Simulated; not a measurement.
Debugging a formation energy from the elements of KMgF3 and its elements (Python API).

`formation_kmgf3.py`
```python
"""Formation energy of KMgF3 from the elements, after relaxing cells and atoms."""

from collections import Counter
import warnings

import dft as az
import numpy as np

GASES = {"F2"}


def run_phase(name, crystal):
    calc = (
        crystal.calculation()
        .basis(38 * az.Ry)
        .functional("pbe")
        .kpoints(spacing=0.16)  # the mesh must be finer for metals
        .occupations("gaussian", width=0.05)
        .stress()
    )
    if name in GASES:
        return calc.kpoints(1, 1, 1).relax(force_tolerance=0.03, max_steps=30).run()
    calc = calc.relax(force_tolerance=0.03, max_steps=30, cell=True)
    return calc.run()


def counts(outcome):
    return Counter(site.symbol for site in outcome.lattice.sites)

def formation_energy(outcome, mu):
    n = counts(outcome)
    return (outcome.report["energy_sigma0_ev"] - sum(k * mu[element] for element, k in n.items())) / sum(n.values())


def volume_per_atom(outcome):
    return abs(np.linalg.det(outcome.lattice.cell_ang)) / len(outcome.lattice.sites)


def main() -> None:
    warnings.simplefilter("ignore", az.DeckWarning)

    phases = {}
    kmgf3 = (
        az.Lattice.from_parameters(3.9859, 3.9859, 3.9859, alpha=90.0, beta=90.0, gamma=90.0)
        .atom("K", [0.5, 0.5, 0.5])
        .atom("D", [0.0, 0.0, 0.0])
        .atom("F", [0.5, 0.0, 0.0])
        .atom("F", [0.0, 0.5, 0.0])
        .atom("F", [0.0, 0.0, 0.5])
    )
    phases["KMgF3"] = kmgf3
    k = (
        az.Lattice.of([-2.6125, 2.6125, 2.6125], [2.6125, -2.6125, 2.6125], [2.6125, 2.6125, -2.6125])
        .atom("K", [0.0, 0.0, 0.0])
    )
    phases["K"] = k
    mg = (
        az.Lattice.of([3.2093, 0.0, 0.0], [-1.60465, 2.77933533, 0.0], [0.0, 0.0, 5.2103])
        .atom("Mg", [1 / 3, 2 / 3, 0.25])
        .atom("Mg", [2 / 3, 1 / 3, 0.75])
    )
    phases["Mg"] = mg
    f2 = (
        az.Lattice.from_parameters(9.0, 9.5, 10.0, alpha=90.0, beta=90.0, gamma=90.0)
        .atom("F", [0.5, 0.5, 0.429])
        .atom("F", [0.5, 0.5, 0.571])
    )
    phases["F2"] = f2

    done = {}
    for name, crystal in phases.items():
        done[name] = run_phase(name, crystal)
        print(f"{name}: {done[name].report['energy_sigma0_ev']:.4f} eV, {len(done[name].lattice.sites)} atoms")

    # chemical potentials of the elements at zero temperature
    references = {"K": "K", "Mg": "Mg", "F": "F2"}
    mu = {element: done[name].report["energy_sigma0_ev"] / len(done[name].lattice.sites) for element, name in references.items()}

    target = done["KMgF3"]
    heat = formation_energy(target, mu)
    n = counts(target)
    print("cell content:", dict(n), " volume", round(volume_per_atom(target), 3), "A^3/atom")
    print("formation energy", round(heat, 4), "eV/atom,", round(heat * sum(n.values()), 4), "eV per cell")
    print("bound against the elements" if heat < 0 else "unbound against the elements")
    # no correction for the overbinding of the gas molecule is applied


if __name__ == "__main__":
    main()
```

```console
$ python formation_kmgf3.py
Traceback (most recent call last):
  File "formation_kmgf3.py", line 89, in <module>
    main()
    ~~~~^^
  File "formation_kmgf3.py", line 46, in main
    .atom("D", [0.0, 0.0, 0.0])
     ~~~~^^^^^^^^^^^^^^^^^^^^^^
  ...
dft.errors.InputError: .atom('D'): `D` is not an element symbol (H … Og, case-exact)
```
(Library frames cut from the traceback.)

Why does it end like this?

The fault: the element symbol isn't valid. Mended:

```diff
--- before
+++ after
@@ -45,3 +45,3 @@
         .atom("K", [0.5, 0.5, 0.5])
-        .atom("D", [0.0, 0.0, 0.0])
+        .atom("Mg", [0.0, 0.0, 0.0])
         .atom("F", [0.5, 0.0, 0.0])
```

After the fix:

`python formation_kmgf3.py` gives:
```text
KMgF3: -5894.7495 eV, 5 atoms
K: -1537.7859 eV, 1 atoms
Mg: -3847.6052 eV, 2 atoms
F2: -1611.2025 eV, 2 atoms
cell content: {<Element.K: 'K'>: 1, <Element.MG: 'Mg'>: 1, <Element.F: 'F'>: 3}  volume 13.332 A^3/atom
formation energy -3.2715 eV/atom, -16.3573 eV per cell
bound against the elements
```

Absolute energies stand on the zero of these potentials, so only differences at equal settings mean something. For the metals among these phases the mesh is modest: differences between phases can be off by up to 40 meV an atom. The program warned that this SCF threshold is loose for forces or stresses. The cells come from databases of deposited and of computed structures, and not all need be stable phases. The compound is the structure given, not necessarily its lowest; energies are at zero temperature, with no correction for gases. A semilocal functional's error on such energies is often 0.05 to 0.1 eV an atom, and 0.1 to 0.3 eV against gases such as O2 or F2. The script silences the warnings on its input, which a real study should read. Hardware and time: 60 s on 1 thread of Arm Neoverse V1, on a shared host, peak memory 0.79 GiB.
